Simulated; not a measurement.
The cell is COD entry 1538279, as deposited and not checked against the literature; nothing was relaxed.

A run of the program printed the following.

```
Th: projections on atomic orbitals take those of the free atom 1s2 2s2 2p6 3s2 3p6 3d10 4s2 4p6 4d10 4f14 5s2 5p6 5d10 5f0 6s2 6p6 6d2 7s2, of charge +0.00 (hamiltonian.pseudopotentials.projection_atoms)
N: projections on atomic orbitals take those of the free atom 1s2 2s2 2p3, of charge +0.00 (hamiltonian.pseudopotentials.projection_atoms)
LAPW: plane waves up to 8.151 Å⁻¹, error target 5.0e-4 eV per atom; small_component_spin mean_spin; N in spheres of 1.159 Å, 7 of its electrons in bands, Dirac shells []; Th in spheres of 1.416 Å, 44 of its electrons in bands, Dirac shells []
Engine: dft
Pseudopotentials: kind: all_electron
Pseudopotential: Th, LAPW, valence charge 44, Koelling and Harmon's equation, gaussian nucleus
Pseudopotential: N, LAPW, valence charge 7, Koelling and Harmon's equation, gaussian nucleus
Functional definition: PBE
  parameter kappa = 0.804
  parameter beta = 0.06672455060314922
  exchange = pbe_x(kappa = kappa, mu = beta*pi^2/3)
  correlation = pbe_c(beta = beta)
Crystal: 2 atoms, lattice volume = 34.148 Å³
Basis set: ecut = 253.10089766011865 eV, 331 PW (Γ), exchange–correlation at level 2
Bands: 31, of which v1, the nominal top of the filled ones, is band 26 counted from 1 (25 counted from 0)
Symmetry: 48 space group operations
Space group: Fm-3m (ITA 225), of the structure as read, at distance tolerance 3.2e-5 Å
k-points: 47 of 1000
Non-local potential: Th, projectors of the file, none
Non-local potential: N, projectors of the file, none
Initial density: superposition of atomic densities (chi_scale 0.1, normalization cell, long waves kept (reshape's long-wave potential 0.00 eV rms))
Initial wavefunctions: plane waves of lowest kinetic energy (no species holds an atomic orbital)
Functional: x = pbe(κ = 0.804, μ = 0.2195149727645171), c = pbe(β = 0.06672455060314922)
iter 1 solved again at ethr=7.43e-3 eV; its pass at ethr=1.00e-1 eV (dr2=3.79e0 eV) is discarded
SCF iter   1: F=—  HF=-720797.781116 eV  |F-HF|=—  |Δ(HF+E_count)|=         —  Δρ=8.41e-2  dr2=3.79e0  ethr=7.43e-3  ⟨swp⟩=2.0  Hψ=8814  notcnv=0
preconditioner: auto → Kerker (q_TF=auto, 2.917 Å⁻¹)  [metal: Δε(μ)=0.066 eV  Ē_g=13.529 eV  σ=0.030 eV  W_gap=0.49  n_scr=14 (ndim 8)  ℏωp=24.6 eV  f_vac=0.000  D(μ)=1.07/eV (n_scr^D=8)]
iter 2 solved again at ethr=8.26e-5 eV; its pass at ethr=7.43e-3 eV (dr2=4.21e-2 eV) is discarded
SCF iter   2: F=—  HF=-720796.220439 eV  |F-HF|=—  |Δ(HF+E_count)|=    1.56e0  Δρ=1.44e-2  dr2=4.19e-2  ethr=8.26e-5  ⟨swp⟩=2.1  Hψ=7464  notcnv=0
SCF iter   3: F=—  HF=-720796.084956 eV  |F-HF|=—  |Δ(HF+E_count)|=   1.35e-1  Δρ=2.75e-2  dr2=4.50e-1  ethr=8.21e-5  ⟨swp⟩=3.0  Hψ=4960  notcnv=0
SCF iter   4: F=—  HF=-720796.030939 eV  |F-HF|=—  |Δ(HF+E_count)|=         —  Δρ=5.22e-3  dr2=7.63e-3  ethr=8.21e-5  ⟨swp⟩=3.0  Hψ=4862  notcnv=0
the basis was enlarged: its passes take 403.6 KiB over the memory plan, 1 of 1 planned eigensolver slots
SCF iter   5: F=—  HF=-720796.022079 eV  |F-HF|=—  |Δ(HF+E_count)|=   8.86e-3  Δρ=4.94e-3  dr2=7.61e-3  ethr=1.50e-5  ⟨swp⟩=3.0  Hψ=4853  notcnv=0
SCF iter   6: F=—  HF=-720796.017280 eV  |F-HF|=—  |Δ(HF+E_count)|=   4.80e-3  Δρ=8.74e-4  dr2=4.38e-4  ethr=1.49e-5  ⟨swp⟩=3.0  Hψ=4473  notcnv=0
SCF iter   7: F=—  HF=-720796.017045 eV  |F-HF|=—  |Δ(HF+E_count)|=   2.35e-4  Δρ=6.33e-4  dr2=2.50e-4  ethr=8.60e-7  ⟨swp⟩=2.0  Hψ=4497  notcnv=0
SCF iter   8: F=—  HF=-720796.016986 eV  |F-HF|=—  |Δ(HF+E_count)|=   5.86e-5  Δρ=1.22e-4  dr2=4.66e-6  ethr=4.89e-7  ⟨swp⟩=2.0  Hψ=4497  notcnv=0
SCF iter   9: F=—  HF=-720796.016987 eV  |F-HF|=—  |Δ(HF+E_count)|=   1.08e-6  Δρ=3.04e-5  dr2=4.12e-7  ethr=9.13e-9  ⟨swp⟩=3.0  Hψ=4605  notcnv=0
SCF iter  10: F=-720796.016987 eV  HF=-720796.016987 eV  |F-HF|=2.08e-8  |Δ(HF+E_count)|=   3.03e-8  Δρ=1.08e-5  dr2=5.66e-8  ethr=8.07e-10  ⟨swp⟩=2.0  Hψ=4499  notcnv=0
SCF 1 converged in 10 iterations: F = -720796.016987 eV  dr2 = 5.66e-8
NSCF: frozen V_eff on 57 k-points
SCF converged after 10 iterations
Free energy (F): -720796.016987 eV
Harris-Foulkes:  -720796.016987 eV  (|F-HF|=2.08e-8)
Internal energy: -720796.014009 eV  (E = F + TS)
E sigma→0 (E₀):  -720796.015498 eV
Entropy (-TS):   -0.002978 eV (-1.489 meV/atom)
Fermi energy:    22.016948 eV
--- Per-component energies (eV) ---
  E_band       = -6838.275279
  E_kinetic    = 860376.727031
  E_xc         = -12627.470727
  E_electrostatic = -1568545.270314  (all electrons and nuclei)
  E_smearing   = -0.002978  (= −TS)
  E_closure    = 0.000000  (closes the sum)
  E_atoms      = -720777.325158  (free atoms, spherical and without spin; not in F)
  Σ components = -720796.016987   (vs F -720796.016987, Δ=0.00e0)
  Basis errors (estimates in eV, not in F): energy 2.6e-4 per atom: plane waves 2.4e-4 (1.3e-4 summed), levels above the bands 1.3e-51, relativity 3.0e-8, radial functions 2.4e-5, core shells 1.5e-9; eigenvalues (radial functions only) 9.3e-7; not estimated: angular momenta, meshes, grids; target (lapw.basis_error) 5.0e-4; muffin-tin radii N 1.159 Å, Th 1.416 Å
--- Forces (eV/Å), atoms counted from 1 ---
  atom   1  Th     0.00000000    -0.00000000    -0.00000000
  atom   2  N     -0.00000000     0.00000000    -0.00000000
  max |Σ_I F_I| component: 7.17e-30 eV/Å
--- Stress (GPa, compression-positive) ---
        2.500766      -0.000000      -0.000000
       -0.000000       2.500766       0.000000
       -0.000000       0.000000       2.500766
  P = ⅓ Tr σ = 2.5008 GPa (25.008 kbar)
--- Band table (eV; the first three rows and the last of 47) ---
  k-point 0: bands = ["-354.3590", "-299.5451", "-299.5380", "-299.5380", "-299.5380", "-299.5306", "-299.5306", "-299.5306", "-252.8282", "-160.6240", "-160.6240", "-160.6240", "-61.2436", "-61.2436", "-61.2350", "-61.2350", "-61.2350", "-17.0722", "5.8012", "5.8012", "5.8012", "7.8044", "19.2655", "19.2655", "19.2655", "22.9474", "23.0935", "23.0935", "23.0935", "23.4493", "25.8702"]
  k-point 1: bands = ["-354.3590", "-299.5451", "-299.5380", "-299.5380", "-299.5380", "-299.5306", "-299.5306", "-299.5306", "-252.8282", "-160.6240", "-160.6240", "-160.6240", "-61.2436", "-61.2436", "-61.2349", "-61.2349", "-61.2349", "-17.0528", "5.2384", "5.7819", "5.7819", "8.3344", "18.8405", "19.0770", "19.0770", "22.2998", "23.2139", "23.2139", "23.9795", "24.0926", "25.6032"]
  k-point 2: bands = ["-354.3590", "-299.5451", "-299.5380", "-299.5380", "-299.5380", "-299.5306", "-299.5306", "-299.5306", "-252.8282", "-160.6240", "-160.6240", "-160.6240", "-61.2436", "-61.2436", "-61.2349", "-61.2348", "-61.2348", "-17.0013", "4.2929", "5.7319", "5.7319", "9.1882", "17.9777", "18.6395", "18.6395", "22.0967", "23.5183", "23.5183", "24.8008", "25.4723", "25.4723"]
  k-point 46: bands = ["-354.3590", "-299.5451", "-299.5380", "-299.5380", "-299.5380", "-299.5306", "-299.5306", "-299.5306", "-252.8282", "-160.6240", "-160.6240", "-160.6240", "-61.2437", "-61.2433", "-61.2348", "-61.2344", "-61.2340", "-16.7957", "4.0695", "4.3779", "4.4580", "8.9664", "17.9928", "19.9157", "20.3211", "21.7741", "23.2359", "24.6763", "24.8249", "25.2274", "25.4024"]
--- Löwdin populations: 2 sites ---
  site symbol       q [e]
     0     Th     89.4150
     1      N      7.5516
  spilling = 0.000344 (of n_electrons = 97.000000)
```

The cell and starting positions:

```
CELL_PARAMETERS angstrom
0.00000 2.57500 2.57500
2.57500 0.00000 2.57500
2.57500 2.57500 0.00000
ATOMIC_POSITIONS crystal
Th 0.50000 0.50000 0.50000
N 0.00000 0.00000 0.00000
```

Parts of the input that the log doesn't repeat:

```yaml
  band_path:
    path:
      - [0.0, 0.0, 0.0]
      - [0.5, 0.0, 0.5]
      - [0.625, 0.25, 0.625]
      - [0.375, 0.375, 0.75]
      - [0.0, 0.0, 0.0]
      - [0.5, 0.5, 0.5]
      - [0.5, 0.25, 0.75]
      - [0.5, 0.0, 0.5]
    npoints: 8
output:
  forces: true
  stress: true
  eigenvalues: true
  fatbands: true
  populations: true
  dos: { projected: true, de: 0.2, e_range: [-14, 8] }
```

Write the input that produced this log.


```yaml
crystal:
  lattice:
    - [0.0, 2.575, 2.575]
    - [2.575, 0.0, 2.575]
    - [2.575, 2.575, 0.0]
  atoms:
    - { symbol: Th, position: [0.5, 0.5, 0.5] }
    - { symbol: "N", position: [0.0, 0.0, 0.0] }
kpoints:
  mp_grid: { grid: [10, 10, 10] }
  band_path:
    path:
      - [0.0, 0.0, 0.0]
      - [0.5, 0.0, 0.5]
      - [0.625, 0.25, 0.625]
      - [0.375, 0.375, 0.75]
      - [0.0, 0.0, 0.0]
      - [0.5, 0.5, 0.5]
      - [0.5, 0.25, 0.75]
      - [0.5, 0.0, 0.5]
    npoints: 8
scf:
  occupations: { method: fermi_dirac, width: 0.03 }
hamiltonian:
  xc: pbe
  pseudopotentials: { kind: all_electron, lapw: { basis_error: 0.0005 } }
output:
  forces: true
  stress: true
  eigenvalues: true
  fatbands: true
  populations: true
  dos: { projected: true, de: 0.2, e_range: [-14, 8] }
```
This is the input that was run; digits and keys that the log doesn't show could differ in an equivalent one.

Time and hardware: the run behind this (2 atoms in its input) took 25 s of wall time on one thread (processor not recorded). The program was a development build.
